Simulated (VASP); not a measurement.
MgTe, 2 atoms in the cell. Symmetry: Fm-3m, No. 225, cubic system. The conventional cell has a = 5.945 Å, b = 5.945 Å, c = 5.945 Å, α = 90.00°, β = 90.00°, γ = 90.00°. Te (site symmetry m-3m) is surrounded by 6 Mg at 2.97 Å. Mg (site symmetry m-3m) has 6 Te at 2.97 Å as nearest neighbours. The cell comes from a database or a generator and needn't be the stable form of this composition.

```yaml
Program: VASP 6.6.1
Task: single point
Functional: PBE
Potentials_or_basis: VASP PAW PBE potentials, release 64 (Te, Mg)
Cutoff: 520 eV
k_mesh: 8 × 8 × 8
Occupations: fermi-dirac, width 0.05 eV
Spin: no spin polarisation
Further_INCAR_settings: ALGO = Normal; EDIFF = 1e-07; NBANDS = 11
```

Potentials or basis: VASP PAW PBE potentials, release 64 (Te, Mg).

Run with:

```console
$ cat potpaw_PBE.64/Te/POTCAR potpaw_PBE.64/Mg/POTCAR > POTCAR
$ mpirun -np 1 vasp_std > vasp.out
```

Hardware: 1 thread of AMD EPYC 9R45 (Zen 5), with other jobs on the host.

Question: How long does it take, and how much memory?

Answer: Run time: 12 s on 1 thread of AMD EPYC 9R45 (Zen 5), with other jobs on the host, peak memory 0.15 GiB. Counts: scf iterations 13, k points 29.
